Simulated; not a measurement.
## Relaxing Ge3N4

The calculation used DFT PBE, scalar-relativistic, plane waves, PAW. Cutoff 420 eV, Γ-centred k mesh, Gaussian smearing, no spin polarisation in the final step.

A relaxed cell is given with its space group left out.

```
CELL_PARAMETERS angstrom
-3.43985 3.43985 3.43985
3.43985 -3.43985 3.43985
3.43985 3.43985 -3.43985
ATOMIC_POSITIONS crystal
Ge 0.25000 0.12500 0.87500
Ge 0.87500 0.25000 0.12500
Ge 0.75000 0.37500 0.62500
Ge 0.62500 0.75000 0.37500
Ge 0.12500 0.87500 0.25000
Ge 0.37500 0.62500 0.75000
N 0.55450 0.55450 0.55450
N 0.44550 0.50000 0.00000
N 0.50000 0.00000 0.94550
N 0.00000 0.44550 0.50000
N 0.94550 0.50000 0.00000
N 0.05450 0.05450 0.05450
N 0.00000 0.94550 0.50000
N 0.50000 0.00000 0.44550
```

Energies over the elements count from the elements' standard structures at the same level (N₂ as a molecule), with no empirical corrections.

Task: What space group does it have?

Result: I-43d (No. 220). Conventional cell: a = 6.880 Å. Around Ge lie 4 N at 1.87 Å; N has 3 Ge at 1.87 Å.

Task: What is its formation energy per atom?

Result: 0.060 eV/atom.

Task: Is it a metal?

Result: No, the gap on the 6×6×6 mesh is 1.56 eV.

The final run used a 6×6×6 mesh on its 14-atom cell and 0.02 eV smearing.

Cost: 2 runs of about 2 core-minutes in all, on Arm Neoverse V1 (shared hosts).